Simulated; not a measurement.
# LaTaO4 (Cmc2_1): the equilibrium volume

Aim: the volume at which the pressure of LaTaO4 (Cmc2_1) vanishes.

Computed with an electronic-structure code (DFT PBEsol, scalar-relativistic, plane waves, PAW, unless a step's input says otherwise).

1 further run of the same task is left out (it didn't finish).

## Step 1: The starting structure

It takes space group Cmc2_1 (No. 36, orthorhombic). The conventional cell has a = 3.959 Å, b = 14.690 Å, c = 5.683 Å, α = 90.00°, β = 90.00°, γ = 90.00°. Around La (site symmetry m) lie 9 O at 2.39 to 2.90 Å. Around Ta (site symmetry m) lie 6 O at 1.89 to 2.10 Å. O (site symmetry m) is surrounded by 1 Ta at 2.02 Å and 3 La at 2.39 to 2.50 Å. Around O (site symmetry m) lie 1 Ta at 1.89 Å and 2 La at 2.51 Å. O (site symmetry m) has 2 Ta at 1.99 Å and 1 La at 2.73 Å as nearest neighbours. O (site symmetry m) has 2 Ta at 1.94 to 2.10 Å as nearest neighbours.

Coordinates:

```
CELL_PARAMETERS angstrom
1.97940 -7.34487 0.00000
1.97940 7.34487 0.00000
0.00000 0.00000 5.68312
ATOMIC_POSITIONS crystal
La 0.83240 0.16760 0.82120
La 0.16760 0.83240 0.32120
Ta 0.58590 0.41410 0.78080
Ta 0.41410 0.58590 0.28080
O 0.69920 0.30080 0.57840
O 0.30080 0.69920 0.07840
O 0.66200 0.33800 0.04860
O 0.33800 0.66200 0.54860
O 0.08470 0.91530 0.75040
O 0.91530 0.08470 0.25040
O 0.53110 0.46890 0.43860
O 0.46890 0.53110 0.93860
```

## Step 2: The first run (PBEsol, 6×6×4 mesh)

File input.yaml:

```yaml
crystal:
  lattice:
    - [1.97940448, -7.34487135, 0.0]
    - [1.97940448, 7.34487135, 0.0]
    - [0.0, 0.0, 5.68311872]
  atoms:
    - { symbol: La, position: [0.8324, 0.1676, 0.8212] }
    - { symbol: La, position: [0.1676, 0.8324, 0.3212] }
    - { symbol: Ta, position: [0.5859, 0.4141, 0.7808] }
    - { symbol: Ta, position: [0.4141, 0.5859, 0.2808] }
    - { symbol: O, position: [0.6992, 0.3008, 0.5784] }
    - { symbol: O, position: [0.3008, 0.6992, 0.0784] }
    - { symbol: O, position: [0.662, 0.338, 0.0486] }
    - { symbol: O, position: [0.338, 0.662, 0.5486] }
    - { symbol: O, position: [0.0847, 0.9153, 0.7504] }
    - { symbol: O, position: [0.9153, 0.0847, 0.2504] }
    - { symbol: O, position: [0.5311, 0.4689, 0.4386] }
    - { symbol: O, position: [0.4689, 0.5311, 0.9386] }
basis:
  ecutwfc: 420
kpoints:
  mp_grid: { grid: [6, 6, 4] }
hamiltonian:
  xc: pbesol
scf:
  occupations: { method: gaussian, width: 0.1 }
output:
  forces: true
  stress: true
  eigenvalues: true
```

Run with:

```
> dft run input.yaml --threads 8 --pin off --max-ram 14336MiB --backend cpu --events-out ev --progress --plain --runs-dir out
```

Log, shortened:

```text
Warning: RAYON_NUM_THREADS=8 ignored (pool sized by the plan → 8); use --threads N
[...]
Pseudopotentials: kind: paw
Pseudopotential: La, paw, valence charge 11, recommended cutoff 420 eV (normal), La.paw
Pseudopotential: Ta, paw, valence charge 13, recommended cutoff 420 eV (normal), Ta.paw
Pseudopotential: O, paw, valence charge 6, recommended cutoff 420 eV (normal), O.paw
Functional definition: PBEsol
[...]
Crystal: 12 atoms, lattice volume = 165.248 Å³
Basis set: ecut = 420 eV, 3241 PW (Γ), exchange–correlation on 108×108×80 points (8 copies of the dense FFT grid, shifted against one another)
Bands: 60, of which v1, the nominal top of the filled ones, is band 48 counted from 1 (47 counted from 0)
Symmetry: 4 space group operations
Space group: Cmc21 (ITA 36), of the structure as read, at distance tolerance 5.5e-5 Å
k-points: 39 of 144 (time reversal used)
[...]
SCF iter   1: F=—  HF=-36441.326721 eV  |F-HF|=—  |Δ(HF+E_count)|=         —  Δρ=1.77e-2  dr2=4.54e-1  ethr=1.77e-3  ⟨swp⟩=4.3  Hψ=8448  notcnv=0
[...]
SCF iter   9: F=-36441.226140 eV  HF=-36441.226140 eV  |F-HF|=1.39e-8  |Δ(HF+E_count)|=   2.66e-8  Δρ=5.37e-6  dr2=4.74e-8  ethr=1.04e-10  ⟨swp⟩=14.0  Hψ=11721  notcnv=0
[...]
SCF converged after 9 iterations
Free energy (F): -36441.226140 eV
[...]
E sigma→0 (E₀):  -36441.226140 eV
Fermi energy:    10.941014 eV
[...]
--- Forces (eV/Å), atoms counted from 1 ---
  atom   1  La     0.00000000     0.24595729     0.31130582
  atom   2  La     0.00000000    -0.24595729     0.31130582
  atom   3  Ta     0.00000000     0.27563798    -0.30284126
  atom   4  Ta     0.00000000    -0.27563798    -0.30284126
  atom   5  O      0.00000000    -0.15731481    -0.23992437
  atom   6  O      0.00000000     0.15731481    -0.23992437
  atom   7  O      0.00000000    -0.22653899     0.36758886
  atom   8  O      0.00000000     0.22653899     0.36758886
[...]
--- Stress (GPa, compression-positive) ---
       -4.281591       0.000000       0.000000
        0.000000      -2.744475       0.000000
        0.000000       0.000000      -3.753423
  P = ⅓ Tr σ = -3.5932 GPa (-35.932 kbar)
--- Band table (eV; the first three rows and the last of 39) ---
[...]
```

Run time: 6.3 s. Hardware: 8 threads of Arm Neoverse V1, shared host; peak memory 0.87 GiB.

This gives: volume 13.771 Å³/atom, pressure -3.59 GPa, gap on the mesh 3.28 eV.

## Step 3: Relaxing cell and atoms

Edit input.yaml of step 2 so:

```diff
@@ -25,3 +25,3 @@
 scf:
-  occupations: { method: gaussian, width: 0.1 }
+  occupations: { method: gaussian, width: 0.02 }
 output:
@@ -30 +30,6 @@
   eigenvalues: true
+relax:
+  adjacent_minimum: "off"
+  f_tol: 0.005
+  max_steps: 80
+  cell: { stress_tol: 0.05 }
```

Run with:

```
> dft run input.yaml --threads 8 --pin off --max-ram 14336MiB --backend cpu --events-out ev --progress --plain --runs-dir out
```

Log:

```text
Warning: RAYON_NUM_THREADS=8 ignored (pool sized by the plan → 8); use --threads N
Engine: dft, aarch64-unknown-linux-gnu
[... 5 set-up lines as earlier in the session ...]
  exchange = pbesol_x
  correlation = pbesol_c
Crystal: 12 atoms, lattice volume = 165.248 Å³
Basis set: ecut = 420 eV, 3241 PW (Γ), exchange–correlation on 108×108×80 points (8 copies of the dense FFT grid, shifted against one another)
Bands: 60, of which v1, the nominal top of the filled ones, is band 48 counted from 1 (47 counted from 0)
[... 2 set-up lines as earlier in the session ...]
k-points: 39 of 144 (time reversal used)
Non-local potential: La, projectors of the file, l = 0: 3, l = 1: 2, l = 2: 2, l = 3: 3
Non-local potential: Ta, projectors of the file, l = 0: 3, l = 1: 2, l = 2: 2, l = 3: 1
Non-local potential: O, projectors of the file, l = 0: 2, l = 1: 2, l = 2: 1
PAW form: soft (Blöchl's): semilocal exchange-correlation on the pseudo side does not see the compensation charge
PAW frozen core: La, regenerated for the run's functional, and the local potential with it (the file was generated under x = pbe(κ = 0.804, μ = 0.2195149727645171), c = pbe(β = 0.06672455060314922))
PAW frozen core: Ta, regenerated for the run's functional, and the local potential with it (the file was generated under x = pbe(κ = 0.804, μ = 0.2195149727645171), c = pbe(β = 0.06672455060314922))
PAW frozen core: O, regenerated for the run's functional, and the local potential with it (the file was generated under x = pbe(κ = 0.804, μ = 0.2195149727645171), c = pbe(β = 0.06672455060314922))
PAW one-centre angular grid: La, 590 points (default); XC on 64 Gauss nodes
PAW one-centre angular grid: Ta, 590 points (default); XC on 64 Gauss nodes
PAW one-centre angular grid: O, 110 points (default); XC on 64 Gauss nodes
Initial density: superposition of atomic densities (neutral atoms: chi_scale 0, normalization atom), corrected by the library's trained network
Initial wavefunctions: pseudopotential atomic-orbital guess
Functional: x = pbesol(κ = 0.804, μ = 0.12345679012345678), c = pbesol(β = 0.046)
SCF iter   1: F=—  HF=-36441.326640 eV  |F-HF|=—  |Δ(HF+E_count)|=         —  Δρ=1.77e-2  dr2=4.54e-1  ethr=1.77e-3  ⟨swp⟩=5.4  Hψ=9053  notcnv=0
preconditioner: auto → Resta (q_TF=auto, 2.492 Å⁻¹)  ε∞=5.9  [insulator: Δε(μ)=3.049 eV  Ē_g=11.413 eV  σ=0.020 eV  W_gap=1.00  n_scr=44 (ndim 8)  ℏωp=25.2 eV  f_vac=0.038  D(μ)=0.00/eV (n_scr^D=0)  ε∞_Penn≈5.9]
SCF iter   2: F=—  HF=-36441.229827 eV  |F-HF|=—  |Δ(HF+E_count)|=   9.68e-2  Δρ=4.74e-3  dr2=2.37e-2  ethr=4.73e-4  ⟨swp⟩=3.0  Hψ=4596  notcnv=0  defer=213
SCF iter   3: F=—  HF=-36441.225531 eV  |F-HF|=—  |Δ(HF+E_count)|=   4.30e-3  Δρ=1.36e-3  dr2=2.04e-3  ethr=2.47e-5  ⟨swp⟩=2.9  Hψ=3891  notcnv=0  defer=213
SCF iter   4: F=—  HF=-36441.226302 eV  |F-HF|=—  |Δ(HF+E_count)|=   7.71e-4  Δρ=6.71e-4  dr2=6.37e-4  ethr=2.13e-6  ⟨swp⟩=2.2  Hψ=4247  notcnv=0  defer=213
SCF iter   5: F=—  HF=-36441.226213 eV  |F-HF|=—  |Δ(HF+E_count)|=   8.90e-5  Δρ=1.47e-4  dr2=3.90e-5  ethr=6.64e-7  ⟨swp⟩=2.0  Hψ=3284  notcnv=0  defer=213
SCF iter   6: F=—  HF=-36441.226141 eV  |F-HF|=—  |Δ(HF+E_count)|=   7.24e-5  Δρ=6.60e-5  dr2=1.12e-5  ethr=4.06e-8  ⟨swp⟩=2.0  Hψ=4212  notcnv=0  defer=213
SCF iter   7: F=—  HF=-36441.226139 eV  |F-HF|=—  |Δ(HF+E_count)|=   1.24e-6  Δρ=2.84e-5  dr2=1.88e-6  ethr=1.17e-8  ⟨swp⟩=2.3  Hψ=3112  notcnv=0  defer=213
SCF iter   8: F=—  HF=-36441.226140 eV  |F-HF|=—  |Δ(HF+E_count)|=   2.59e-7  Δρ=1.57e-5  dr2=3.54e-7  ethr=1.96e-9  ⟨swp⟩=2.1  Hψ=3844  notcnv=0  defer=213
SCF iter   9: F=-36441.226140 eV  HF=-36441.226140 eV  |F-HF|=1.20e-8  |Δ(HF+E_count)|=   2.81e-8  Δρ=5.26e-6  dr2=4.52e-8  ethr=1.04e-10  ⟨swp⟩=13.6  Hψ=11652  notcnv=0
SCF 1 converged in 9 iterations: F = -36441.226140 eV  dr2 = 4.52e-8
relax step   1: F+E_penalty+E_count = -36441.22613971 eV  Δ(F+E_penalty+E_count) = +0.000e0 eV  max|allowed force component| = 3.676e-1 eV/Å  Δτ_max = 0.0000 Å  P = -3.593 GPa  Ω = 165.248 Å³  (9 SCF iters, dr2 threshold 1.00e-7 eV, accepted)
[... from here on, the SCF cycles and remarks between the steps are left out ...]
relax step   2: F+E_penalty+E_count = -36441.09795234 eV  Δ(F+E_penalty+E_count) = +1.282e-1 eV  max|allowed force component| = 6.452e-1 eV/Å  Δτ_max = 0.0994 Å  P = +6.388 GPa  Ω = 154.422 Å³  energy of the carried Pulay correction = +4.315e-2 eV  (8 SCF iters, dr2 threshold 1.20e-6 eV, rejected (line search))
relax step   3: F+E_penalty+E_count = -36441.33184900 eV  Δ(F+E_penalty+E_count) = -1.057e-1 eV  max|allowed force component| = 2.160e-1 eV/Å  Δτ_max = 0.0361 Å  P = -0.283 GPa  Ω = 161.347 Å³  energy of the carried Pulay correction = +1.522e-2 eV  (13 SCF iters, accepted)
relax step   4: F+E_penalty+E_count = -36441.32546931 eV  Δ(F+E_penalty+E_count) = +6.380e-3 eV  max|allowed force component| = 3.426e-1 eV/Å  Δτ_max = 0.0649 Å  P = -0.899 GPa  Ω = 162.465 Å³  energy of the carried Pulay correction = +1.082e-2 eV  (7 SCF iters, dr2 threshold 1.20e-6 eV, rejected (line search))
relax step   5: F+E_penalty+E_count = -36441.34270542 eV  Δ(F+E_penalty+E_count) = -1.086e-2 eV  max|allowed force component| = 5.852e-2 eV/Å  Δτ_max = 0.0316 Å  P = +0.055 GPa  Ω = 161.375 Å³  energy of the carried Pulay correction = +1.511e-2 eV  (11 SCF iters, accepted)
relax step   6: F+E_penalty+E_count = -36441.34002663 eV  Δ(F+E_penalty+E_count) = +2.679e-3 eV  max|allowed force component| = 3.050e-1 eV/Å  Δτ_max = 0.0406 Å  P = -0.043 GPa  Ω = 162.178 Å³  energy of the carried Pulay correction = +1.194e-2 eV  (8 SCF iters, dr2 threshold 2.14e-7 eV, accepted)
relax step   7: F+E_penalty+E_count = -36441.34399620 eV  Δ(F+E_penalty+E_count) = -3.970e-3 eV  max|allowed force component| = 3.667e-2 eV/Å  Δτ_max = 0.0088 Å  P = +0.012 GPa  Ω = 161.981 Å³  energy of the carried Pulay correction = +1.272e-2 eV  (5 SCF iters, dr2 threshold 1.20e-6 eV, accepted)
relax step   8: F+E_penalty+E_count = -36441.34414105 eV  Δ(F+E_penalty+E_count) = -1.448e-4 eV  max|allowed force component| = 1.965e-2 eV/Å  Δτ_max = 0.0068 Å  P = +0.022 GPa  Ω = 162.012 Å³  energy of the carried Pulay correction = +1.260e-2 eV  (6 SCF iters, dr2 threshold 8.40e-8 eV, accepted)
relax step   9: F+E_penalty+E_count = -36441.34419845 eV  Δ(F+E_penalty+E_count) = -5.741e-5 eV  max|allowed force component| = 3.023e-3 eV/Å  Δτ_max = 0.0017 Å  P = +0.008 GPa  Ω = 162.015 Å³  energy of the carried Pulay correction = +1.258e-2 eV  (5 SCF iters, dr2 threshold 2.41e-8 eV, accepted)
relax step  10: F+E_penalty+E_count = -36441.33357049 eV  Δ(F+E_penalty+E_count) = +1.063e-2 eV  max|allowed force component| = 2.962e-3 eV/Å  Δτ_max = 0.0000 Å  P = -0.118 GPa  Ω = 162.015 Å³  stress off target by 1.70e-1 GPa  SCF on the basis re-selected at this cell (its energy is not comparable with the rows above)  (6 SCF iters)
relax step  11: F+E_penalty+E_count = -36441.33428003 eV  Δ(F+E_penalty+E_count) = -7.095e-4 eV  max|allowed force component| = 6.124e-3 eV/Å  Δτ_max = 0.0017 Å  P = +0.039 GPa  Ω = 161.847 Å³  energy of the carried Pulay correction = +6.553e-4 eV  (5 SCF iters, dr2 threshold 7.25e-8 eV, accepted)
relax step  12: F+E_penalty+E_count = -36441.33417189 eV  Δ(F+E_penalty+E_count) = +1.081e-4 eV  max|allowed force component| = 1.175e-3 eV/Å  Δτ_max = 0.0005 Å  P = -0.003 GPa  Ω = 161.877 Å³  energy of the carried Pulay correction = +5.366e-4 eV  (5 SCF iters, dr2 threshold 7.62e-9 eV, accepted)
relax step  13: F+E_penalty+E_count = -36441.33358287 eV  Δ(F+E_penalty+E_count) = +5.890e-4 eV  max|allowed force component| = 1.184e-3 eV/Å  Δτ_max = 0.0000 Å  P = -0.007 GPa  Ω = 161.877 Å³  stress off target by 8.69e-3 GPa  SCF on the basis re-selected at this cell (its energy is not comparable with the rows above)  (4 SCF iters)
basis re-selected at this cell: Δ(F+E_penalty+E_count) = +5.890e-4 eV, ΔP = -0.003 GPa vs the last step (what re-selecting the basis moved, of the pressure what is left beyond the Pulay correction that the steps carried, after the strain that the cell walked since its last selection, with what the two solves' SCF thresholds leave and, on support functions, any second-order correction that the steps lacked; it is no measure of the basis error at this ecutwfc). This SCF's stress stands 8.69e-3 GPa from its target on what of the cell is left free (relax.cell.stress_tol is 5.00e-2 GPa) and its largest allowed force component is 1.18e-3 eV/Å (relax.f_tol is 5.00e-3 eV/Å): within both
SCF converged after 4 iterations
Free energy (F): -36441.333583 eV
Harris-Foulkes:  -36441.333583 eV  (|F-HF|=0.00e0)
Internal energy: -36441.333583 eV  (E = F + TS)
E sigma→0 (E₀):  -36441.333583 eV
Fermi energy:    11.200404 eV
--- Per-component energies (eV) ---
  E_band       = -401.416260
  E_kinetic    = 2512.403462
  E_local      = -5177.318777  (includes V_loc(G=0)·N_el)
  E_nonlocal   = 616.660072
  E_hartree    = 1873.476114
  E_xc         = -1294.214743
  E_vxc        = -1450.837681  (∫ρ·V_xc dr)
  E_paw        = -28423.837418  (= ΣΔE_a)
  E_vpaw       = -649.295209  (= ΣTr[D̂ρ^β])
  E_aug_tail   = 0.019719  (compensation charges beyond the density's cutoff)
  E_ewald      = -6549.570627
  E_core_change = 1.048615  (= ΣΔE_core)
  E_smearing   = -0.000000  (= −TS)
  E_closure    = -0.000000  (closes the sum)
  Σ components = -36441.333583   (vs F -36441.333583, Δ=0.00e0)
--- Forces (eV/Å), atoms counted from 1 ---
  atom   1  La     0.00000000     0.00065172    -0.00033819
  atom   2  La     0.00000000    -0.00065172    -0.00033819
  atom   3  Ta     0.00000000     0.00012868    -0.00052005
  atom   4  Ta     0.00000000    -0.00012868    -0.00052005
  atom   5  O      0.00000000     0.00118396     0.00040634
  atom   6  O      0.00000000    -0.00118396     0.00040634
  atom   7  O      0.00000000     0.00088278    -0.00026838
  atom   8  O      0.00000000    -0.00088278    -0.00026838
  atom   9  O     -0.00000000    -0.00026997     0.00070242
  atom  10  O      0.00000000     0.00026997     0.00070242
  atom  11  O      0.00000000    -0.00044074     0.00001870
  atom  12  O      0.00000000     0.00044074     0.00001870
  max |Σ_I F_I| component: 1.67e-6 eV/Å
--- Stress (GPa, compression-positive) ---
       -0.003031       0.000000       0.000000
        0.000000      -0.008189       0.000000
        0.000000       0.000000      -0.008685
  P = ⅓ Tr σ = -0.0066 GPa (-0.066 kbar)
--- Band table (eV; the first three rows and the last of 39) ---
  k-point 0: bands = ["-57.4154", "-57.4139", "-24.0945", "-24.0940", "-24.0348", "-24.0308", "-24.0253", "-24.0216", "-20.2388", "-20.1440", "-7.8161", "-7.7863", "-7.4211", "-7.2295", "-6.8089", "-6.6232", "-6.4520", "-6.4508", "-3.9159", "-3.7047", "-3.6239", "-3.5816", "-3.2828", "-2.4949", "5.0918", "5.2664", "5.3707", "6.0194", "6.2917", "6.5626", "6.6377", "6.7646", "7.0842", "7.2644", "7.3080", "7.5031", "7.6387", "7.9115", "7.9491", "8.1561", "8.4830", "8.4864", "8.5328", "8.7778", "8.7911", "8.9506", "9.1297", "9.4416", "12.8982", "13.1483", "13.9464", "13.9565", "14.1308", "14.3114", "14.4258", "14.6183", "14.6789", "14.7223", "14.7225", "14.7347"]
[... 3 lines left out ...]
--- Relaxed structure (11 steps of the walk, 9 accepted, 2 SCFs on fresh bases) ---
  F+E_penalty+E_count = -36441.33358287 eV   max|allowed force component| = 1.184e-3 eV/Å   (the final SCF, on the basis selected at the relaxed cell)
  cell:  # Å, volume = 161.8774 Å³
    - [1.9703726348062853, -7.331825782811728, 0.0]
    - [1.9703726348062853, 7.331825782811728, 0.0]
    - [0.0, 0.0, 5.602679183143958]
  atoms:
    - { symbol: La, position: [0.8273111130244669, 0.17268888697553308, 0.8301643118171048] }
    - { symbol: La, position: [0.17268888697553308, 0.8273111130244669, 0.3301643118171048] }
    - { symbol: Ta, position: [0.5854935098806624, 0.4145064901193376, 0.7808778886348782] }
    - { symbol: Ta, position: [0.4145064901193376, 0.5854935098806624, 0.2808778886348781] }
    - { symbol: O, position: [0.6996469391586142, 0.3003530608413858, 0.572839956098372] }
    - { symbol: O, position: [0.3003530608413858, 0.6996469391586142, 0.07283995609837203] }
    - { symbol: O, position: [0.664664773799517, 0.335335226200483, 0.04978231457456616] }
    - { symbol: O, position: [0.335335226200483, 0.664664773799517, 0.5497823145745661] }
    - { symbol: O, position: [0.08757246362495386, 0.9124275363750461, 0.7469546346880581] }
    - { symbol: O, position: [0.9124275363750461, 0.08757246362495386, 0.24695463468805826] }
    - { symbol: O, position: [0.5310207721598186, 0.4689792278401814, 0.43738089418702053] }
    - { symbol: O, position: [0.4689792278401814, 0.5310207721598186, 0.9373808941870206] }
```

Run time: 92 s. Hardware: 8 threads of Arm Neoverse V1, shared host; peak memory 0.94 GiB.

How the relaxation went:

```
step  energy from step 1 (meV/atom)  largest force component (eV/Å)  pressure (GPa)  volume (Å³/atom)
   1                            0.0                           0.368           -3.59            13.771
   2                           10.7                           0.645            6.39            12.869
   3                           -8.8                           0.216           -0.28            13.446
   4                           -8.3                           0.343           -0.90            13.539
   5                           -9.7                           0.059            0.05            13.448
   6                           -9.5                           0.305           -0.04            13.515
   7                           -9.8                           0.037            0.01            13.498
   8                           -9.8                           0.020            0.02            13.501
   9                           -9.8                           0.003            0.01            13.501
  10                           -9.0                           0.003           -0.12            13.501
  11                           -9.0                           0.006            0.04            13.487
  12                           -9.0                           0.001            0.00            13.490
  13                           -9.0                           0.001           -0.01            13.490
```

Step 1 is the start. Steps 2, 4 were tried and not accepted. Step 10 repeats a cell on a basis chosen anew, so the energy can jump there without a move. Step 13 repeats the geometry before it on a plane-wave basis chosen anew for the final cell, which leaves the energy as it was. The run keeps the 4 symmetry operations that it found, so it can't reach a distortion that breaks them.

Read off: volume 13.490 Å³/atom, pressure -0.01 GPa, gap on the mesh 3.40 eV.

## Step 4: The cell, before and after

How the cell compares, before and after:

| cell as typed | before | after | change |
| --- | --- | --- | --- |
| a (Å) | 7.607 | 7.592 | -0.2 % |
| b (Å) | 7.607 | 7.592 | -0.2 % |
| c (Å) | 5.683 | 5.603 | -1.4 % |
| γ (°) | 149.83 | 149.92 | +0.08° |
| volume (Å³/atom) | 13.771 | 13.490 | -2.0 % |
| shortest distance (Å) | 1.888 | 1.902 | +0.7 % |
| space group | Cmc2_1 | Cmc2_1 | same |

## Step 5: What came out

| quantity | value |
| --- | --- |
| volume | 13.490 Å³/atom |
| pressure | -0.01 GPa |
| conventional cell | a = 3.941 Å, b = 14.664 Å, c = 5.603 Å, α = 90.00°, β = 90.00°, γ = 90.00° |
| gap on the mesh | 3.40 eV |

**Reading.** From the first run shown, the volume went from 13.77 to 13.49 Å³/atom (-2.0 %) in 2 runs, where the pressure is zero within 0.01 GPa. Spin–orbit coupling is left out, though the cell holds Ta; in elements this heavy it can shift levels and gaps by tenths of an eV.

These are semilocal Kohn-Sham gaps, which aren't the measured quantity. Such gaps usually fall short of the measured ones.
